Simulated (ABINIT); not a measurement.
# InTe (Pm-3m) in ABINIT: a series of runs

Aim: see how the results for InTe move with the level of theory and the settings. Levels: PBE, LDA. Tasks: single point.

Program: ABINIT 10.8.3 (patched build). These are calculated values, not measurements. Logs are shortened: lines on timing, memory, paths and dates and some standing lists are left out, and cuts for length are marked. The log counts tension as positive stress, the text compression.

## (1) Starting point

It takes space group Pm-3m (No. 221, cubic). The conventional cell has a = 3.882 Å, b = 3.882 Å, c = 3.882 Å, α = 90.00°, β = 90.00°, γ = 90.00°. Te (site symmetry m-3m) has 8 In at 3.36 Å as nearest neighbours. Around In (site symmetry m-3m) lie 8 Te at 3.36 Å.

The cell comes from a database or a generator and needn't be the stable form of this composition.

## (2) Single point, PBE

run.abi

```
# Pseudopotentials
pp_dirpath "./"
pseudos "Te.GGA_PBE-JTH.xml, In.GGA_PBE-JTH.xml"

# Structure
acell 3*1.0
rprim
     7.3365895583     0.0000000000     0.0000000000
     0.0000000000     7.3365895583     0.0000000000
     0.0000000000     0.0000000000     7.3365895583
ntypat 2
znucl 52 49
natom 2
typat 1 2
xred
     0.5000000000     0.5000000000     0.5000000000
     0.0000000000     0.0000000000     0.0000000000

# Plane-wave basis
ecut 26.0
pawecutdg 48.0
pawxcdev 0

# k points
kptopt 1
ngkpt 7 7 7
nshiftk 1
shiftk 0.0 0.0 0.0

# Exchange and correlation
ixc 11

# Bands and occupations
nband 14
occopt 3
tsmear 0.05 eV

# SCF cycle
nstep 100
tolvrs 1.0e-9

# Output
iomode 3
prtwf 0
prteig 0
prtebands 0
enunit 1
prtden 1
prtvha 1
prtvclmb 1
prtpot 1
```

Potentials or basis: JTH PAW PBE v2.0.

Launch:

```sh
abinit run.abi > log 2>&1
```

run.abo:

```text
.Version 10.8.3 of ABINIT
 Symmetries : space group Pm -3 m (#221); Bravais cP (primitive cubic)
================================================================================
 Values of the parameters that define the memory need of the present run
     intxc =       0    ionmov =       0      iscf =      17    lmnmax =      18
     lnmax =       6     mgfft =      36  mpssoang =       3    mqgrid =    3001
     natom =       2  nloc_mem =       2    nspden =       1   nspinor =       1
    nsppol =       1      nsym =      48    n1xccc =       1    ntypat =       2
    occopt =       3   xclevel =       2
       mpw =        2511          nfft =       46656          nkpt =          20
 PAW method is used; the additional fine FFT grid is defined by:
   mgfftf=        48    nfftf =    110592
================================================================================
================================================================================

--------------------------------------------------------------------------------
------------- Echo of variables that govern the present computation ------------
--------------------------------------------------------------------------------
 -outvars: echo values of preprocessed input variables --------
            acell      1.0000000000E+00  1.0000000000E+00  1.0000000000E+00 Bohr
              amu      1.27600000E+02  1.14820000E+02
             ecut      2.60000000E+01 Hartree
           enunit           1
              ixc          11
         kptrlatt        7    0    0      0    7    0      0    0    7
          kptrlen      5.13561269E+01
            natom           2
            nband          14
            ngfft          36      36      36
          ngfftdg          48      48      48
             nkpt          20
            nstep         100
             nsym          48
           ntypat           2
           occopt           3
        pawecutdg      4.80000000E+01 Hartree
         pawxcdev           0
        prtebands           0
           prteig           0
           prtpot           1
         prtvclmb           1
           prtvha           1
            prtwf           0
            rprim      7.3365895583E+00  0.0000000000E+00  0.0000000000E+00
                       0.0000000000E+00  7.3365895583E+00  0.0000000000E+00
                       0.0000000000E+00  0.0000000000E+00  7.3365895583E+00
          spgroup         221
           tolvrs      1.00000000E-09
           tsmear      1.83746611E-03 Hartree
            typat      1  2
           useylm           1
           xangst      1.9411779987E+00  1.9411779987E+00  1.9411779987E+00
                       0.0000000000E+00  0.0000000000E+00  0.0000000000E+00
            xcart      3.6682947792E+00  3.6682947792E+00  3.6682947792E+00
                       0.0000000000E+00  0.0000000000E+00  0.0000000000E+00
             xred      5.0000000000E-01  5.0000000000E-01  5.0000000000E-01
                       0.0000000000E+00  0.0000000000E+00  0.0000000000E+00
            znucl       52.00000   49.00000

================================================================================

 chkinp: Checking input parameters for consistency.

================================================================================
== DATASET  1 ==================================================================

--- !DatasetInfo
iteration_state: {dtset: 1, }
dimensions: {natom: 2, nkpt: 20, mband: 14, nsppol: 1, nspinor: 1, nspden: 1, mpw: 2511, }
cutoff_energies: {ecut:  26.0, pawecutdg:  48.0, }
electrons: {nelect:   1.90000000E+01, charge:   0.00000000E+00, occopt:   3.00000000E+00, tsmear:   1.83746611E-03, }
meta: {optdriver: 0, ionmov: 0, optcell: 0, iscf: 17, paral_kgb: 0, }
...

 Exchange-correlation functional for the present dataset will be:
  GGA: Perdew-Burke-Ernzerhof functional - ixc=11
  J.P.Perdew, K.Burke, M.Ernzerhof, PRL 77, 3865 (1996)

 Real(R)+Recip(G) space primitive vectors, cartesian coordinates (Bohr,Bohr^-1):
 R(1)=  7.3365896  0.0000000  0.0000000  G(1)=  0.1363031  0.0000000  0.0000000
 R(2)=  0.0000000  7.3365896  0.0000000  G(2)=  0.0000000  0.1363031  0.0000000
 R(3)=  0.0000000  0.0000000  7.3365896  G(3)=  0.0000000  0.0000000  0.1363031
 Unit cell volume ucvol=  3.9489594E+02 bohr^3
 Angles (23,13,12)=  9.00000000E+01  9.00000000E+01  9.00000000E+01 degrees

 Coarse grid specifications (used for wave-functions):

 getcut: wavevector=  0.0000  0.0000  0.0000  ngfft=  36  36  36
         ecut(hartree)=     26.000   => boxcut(ratio)=   2.13775

 Fine grid specifications (used for densities):

 getcut: wavevector=  0.0000  0.0000  0.0000  ngfft=  48  48  48
         ecut(hartree)=     48.000   => boxcut(ratio)=   2.09779

--- Pseudopotential description ------------------------------------------------
- pspini: atom type   1  psp file is ./Te.GGA_PBE-JTH.xml
 Pseudopotential format is: paw10
 basis_size (lnmax)=  4 (lmn_size=  8), orbitals=   0   0   1   1
 Spheres core radius: rc_sph= 2.31107438
 Shapefunction is SIN type: shapef(r)=[sin(pi*r/rshp)/(pi*r/rshp)]**2
 Radius for shape functions =  2.10488624
 Compensation charge density is not taken into account in XC energy/potential

- pspini: atom type   2  psp file is ./In.GGA_PBE-JTH.xml
 Pseudopotential format is: paw10
 basis_size (lnmax)=  6 (lmn_size= 18), orbitals=   0   0   1   1   2   2
 Spheres core radius: rc_sph= 2.50644782
 Shapefunction is BESSEL type: shapef(r,l)=aa(1,l)*jl(q(1,l)*r)+aa(2,l)*jl(q(2,l)*r)
 Radius for shape functions =  1.40569481
 Compensation charge density is not taken into account in XC energy/potential

   2.58042277E+03                                ecore*ucvol(ha*bohr**3)
--------------------------------------------------------------------------------

[... 7 lines left out ...]

     iter   Etot(hartree)      deltaE(h)  residm     nres2
 ETOT  1  -66.302201993671    -6.630E+01 2.133E-01 9.626E-01
 ETOT  2  -66.366395545164    -6.419E-02 9.391E-03 3.646E-01
 ETOT  3  -66.366260814636     1.347E-04 1.476E-03 1.001E-01
 ETOT  4  -66.366229474735     3.134E-05 1.027E-03 1.814E-03
 ETOT  5  -66.366234252124    -4.777E-06 6.534E-04 3.410E-05
 ETOT  6  -66.366234479132    -2.270E-07 6.731E-04 2.331E-06
 ETOT  7  -66.366234485283    -6.151E-09 2.888E-04 4.884E-07
 ETOT  8  -66.366234486106    -8.233E-10 3.554E-04 1.240E-08
 ETOT  9  -66.366234486132    -2.532E-11 1.188E-04 8.585E-10

 At SCF step    9       nres2   =  8.59E-10 < tolvrs=  1.00E-09 =>converged.

 Cartesian components of stress tensor (hartree/bohr^3)
  sigma(1 1)=  7.51095888E-06  sigma(3 2)=  0.00000000E+00
  sigma(2 2)=  7.51095888E-06  sigma(3 1)=  0.00000000E+00
  sigma(3 3)=  7.51095888E-06  sigma(2 1)=  0.00000000E+00

--- !ResultsGS
iteration_state: {dtset: 1, }
comment   : Summary of ground state results
lattice_vectors:
- [  7.3365896,   0.0000000,   0.0000000, ]
- [  0.0000000,   7.3365896,   0.0000000, ]
- [  0.0000000,   0.0000000,   7.3365896, ]
lattice_lengths: [   7.33659,    7.33659,    7.33659, ]
lattice_angles: [ 90.000,  90.000,  90.000, ] # degrees, (23, 13, 12)
lattice_volume:   3.9489594E+02
convergence: {deltae: -2.532E-11, res2:  8.585E-10, residm:  1.188E-04, diffor: null, }
etotal    :  -6.63662345E+01
entropy   :   0.00000000E+00
fermie    :  -5.57834208E-02
cartesian_stress_tensor: # hartree/bohr^3
- [  7.51095888E-06,   0.00000000E+00,   0.00000000E+00, ]
- [  0.00000000E+00,   7.51095888E-06,   0.00000000E+00, ]
- [  0.00000000E+00,   0.00000000E+00,   7.51095888E-06, ]
pressure_GPa:  -2.2098E-01
xred      :
- [  5.0000E-01,   5.0000E-01,   5.0000E-01, Te]
- [  0.0000E+00,   0.0000E+00,   0.0000E+00, In]
cartesian_forces: # hartree/bohr
- [ -0.00000000E+00,  -0.00000000E+00,  -0.00000000E+00, ]
- [ -0.00000000E+00,  -0.00000000E+00,  -0.00000000E+00, ]
force_length_stats: {min:   0.00000000E+00, max:   0.00000000E+00, mean:   0.00000000E+00, }
...

 Integrated electronic density in atomic spheres:
 ------------------------------------------------
 Atom  Sphere_radius  Integrated_density
    1        2.31107          3.06697867
    2        2.50645         11.00647528

================================================================================

 ----iterations are completed or convergence reached----

 Mean square residual over all n,k,spin=   44.745E-08; max=  11.875E-05
 reduced coordinates (array xred) for    2 atoms
       0.500000000000      0.500000000000      0.500000000000
       0.000000000000      0.000000000000      0.000000000000
 rms dE/dt=  0.0000E+00; max dE/dt=  0.0000E+00; dE/dt below (all hartree)
    1       0.000000000000      0.000000000000      0.000000000000
    2       0.000000000000      0.000000000000      0.000000000000

 cartesian coordinates (angstrom) at end:
    1      1.94117799868372     1.94117799868372     1.94117799868372
    2      0.00000000000000     0.00000000000000     0.00000000000000

 cartesian forces (hartree/bohr) at end:
    1     -0.00000000000000    -0.00000000000000    -0.00000000000000
    2     -0.00000000000000    -0.00000000000000    -0.00000000000000
 frms,max,avg= 0.0000000E+00 0.0000000E+00   0.000E+00  0.000E+00  0.000E+00 h/b

 cartesian forces (eV/Angstrom) at end:
    1     -0.00000000000000    -0.00000000000000    -0.00000000000000
    2     -0.00000000000000    -0.00000000000000    -0.00000000000000
 frms,max,avg= 0.0000000E+00 0.0000000E+00   0.000E+00  0.000E+00  0.000E+00 e/A
 length scales=  1.000000000000  1.000000000000  1.000000000000 bohr
              =  0.529177210544  0.529177210544  0.529177210544 angstroms
 Fermi (or HOMO) energy (eV) =  -1.51794   Average Vxc (eV)=  -9.83956
 Eigenvalues (   eV  ) for nkpt=  20  k points:
 kpt#   1, nband= 14, wtk=  0.00292, kpt=  0.0000  0.0000  0.0000 (reduced coord)
 -16.04113  -16.04113  -15.94823  -15.94823  -15.94823  -13.61633   -4.84419   -2.85312
  -2.85312   -2.85312    2.63646    2.63646    5.61234    5.61234
 prteigrs : prtvol=0 or 1, do not print more k-points.

--- !EnergyTerms
iteration_state     : {dtset: 1, }
comment             : Components of total free energy in Hartree
kinetic             :  1.63953229130170E+01
hartree             :  2.27867933724940E+01
xc                  : -1.16043810930776E+01
Ewald energy        : -4.81659760984148E+01
psp_core            :  6.53443730630448E+00
local_psp           : -6.21149822304246E+01
PAW spherical_terms :  9.80320418927103E+00
internal            : -6.63655816408305E+01
'-kT*entropy'       : -6.62383712572739E-04
total_energy        : -6.63662440245431E+01
total_energy_eV     : -1.80591749984687E+03
...

--- !EnergyTermsDC
iteration_state     : {dtset: 1, }
comment             : '"Double-counting" decomposition of free energy'
band_energy         : -7.91617311578700E+00
Ewald energy        : -4.81659760984148E+01
psp_core            :  6.53443730630448E+00
xc_dc               : -2.66902513165187E+01
PAW spherical_terms :  9.87239112199694E+00
internal            : -6.63655721024191E+01
'-kT*entropy'       : -6.62383712572739E-04
total_energy_dc     : -6.63662344861317E+01
total_energy_dc_eV  : -1.80591724029347E+03
...

--- !EnergyTermsWithPAWCore
iteration_state     : {dtset: 1, }
comment             : 'Components of total free energy, including PAW core contributions'
Total energy        : -1.26763251628689E+04
Total energy DC     : -1.26763251533305E+04
Total energy (eV)   : -3.44940380186473E+05
Total energy DC (eV): -3.44940379926919E+05
...

 Cartesian components of stress tensor (hartree/bohr^3)
  sigma(1 1)=  7.51095888E-06  sigma(3 2)=  0.00000000E+00
  sigma(2 2)=  7.51095888E-06  sigma(3 1)=  0.00000000E+00
  sigma(3 3)=  7.51095888E-06  sigma(2 1)=  0.00000000E+00

-Cartesian components of stress tensor (GPa)         [Pressure= -2.2098E-01 GPa]
- sigma(1 1)=  2.20980040E-01  sigma(3 2)=  0.00000000E+00
- sigma(2 2)=  2.20980040E-01  sigma(3 1)=  0.00000000E+00
- sigma(3 3)=  2.20980040E-01  sigma(2 1)=  0.00000000E+00

== END DATASET(S) ==============================================================
================================================================================

 -outvars: echo values of variables after computation  --------
            acell      1.0000000000E+00  1.0000000000E+00  1.0000000000E+00 Bohr
           etotal     -6.6366234486E+01
            fcart     -0.0000000000E+00 -0.0000000000E+00 -0.0000000000E+00
                      -0.0000000000E+00 -0.0000000000E+00 -0.0000000000E+00
            rprim      7.3365895583E+00  0.0000000000E+00  0.0000000000E+00
                       0.0000000000E+00  7.3365895583E+00  0.0000000000E+00
                       0.0000000000E+00  0.0000000000E+00  7.3365895583E+00
           strten      7.5109588839E-06  7.5109588840E-06  7.5109588840E-06
                       0.0000000000E+00  0.0000000000E+00  0.0000000000E+00
           xangst      1.9411779987E+00  1.9411779987E+00  1.9411779987E+00
                       0.0000000000E+00  0.0000000000E+00  0.0000000000E+00
             xred      5.0000000000E-01  5.0000000000E-01  5.0000000000E-01
                       0.0000000000E+00  0.0000000000E+00  0.0000000000E+00
 Calculation completed.
```

It took 30 s on 1 thread of Arm Neoverse N1, shared host; peak memory 0.13 GiB.

Results:

| Quantity | Value |
| --- | --- |
| Free energy | -1805.9172 eV |
| Pressure | -0.2 GPa |
| Band gap on the k mesh | none (metal or under the smearing width) |
| Valence electrons inside the program's atomic spheres | Te 3.07; In 11.01 |

Levels at points of the mesh, in eV from the Fermi level:
| k point | band 6 | band 7 | band 8 | band 9 | band 10 | band 11 | band 12 | band 13 |
| --- | --- | --- | --- | --- | --- | --- | --- | --- |
| (0.00, 0.00, 0.00) | -12.10 | -3.33 | -1.34 | -1.34 | -1.34 | 4.15 | 4.15 | 7.13 |

Spin-orbit coupling is left out, which matters for the levels of Te.

## (3) Single point, LDA

Changes to run.abi since step 2:

```diff
@@ -21,3 +21,2 @@
 pawecutdg 48.0
-pawxcdev 0
 
@@ -30,3 +29,3 @@
 # Exchange and correlation
-ixc 11
+ixc 7
```

Potentials or basis: JTH PAW PBE v2.0.

Launch:

```sh
abinit run.abi > log 2>&1
```

Run time: 27 s. Hardware: 1 thread of Arm Neoverse N1, shared host; peak memory 0.11 GiB.

Results (log left out):

```
Free energy                                           : -1811.8845 eV
Pressure                                              : -4.0 GPa
Band gap on the k mesh                                : none (metal or under the smearing width)
Valence electrons inside the program's atomic spheres : Te 3.07; In 11.03
```

Levels at points of the mesh, in eV from the Fermi level:
| k point | band 6 | band 7 | band 8 | band 9 | band 10 | band 11 | band 12 | band 13 | band 14 |
| --- | --- | --- | --- | --- | --- | --- | --- | --- | --- |
| (0.00, 0.00, 0.00) | -12.11 | -3.45 | -1.29 | -1.29 | -1.29 | 4.26 | 4.26 | 7.05 | 7.05 |

Caveat: the PAW data sets were made with another functional, which shifts forces and pressure a little. The run has no spin-orbit coupling, so splittings on Te are missing.
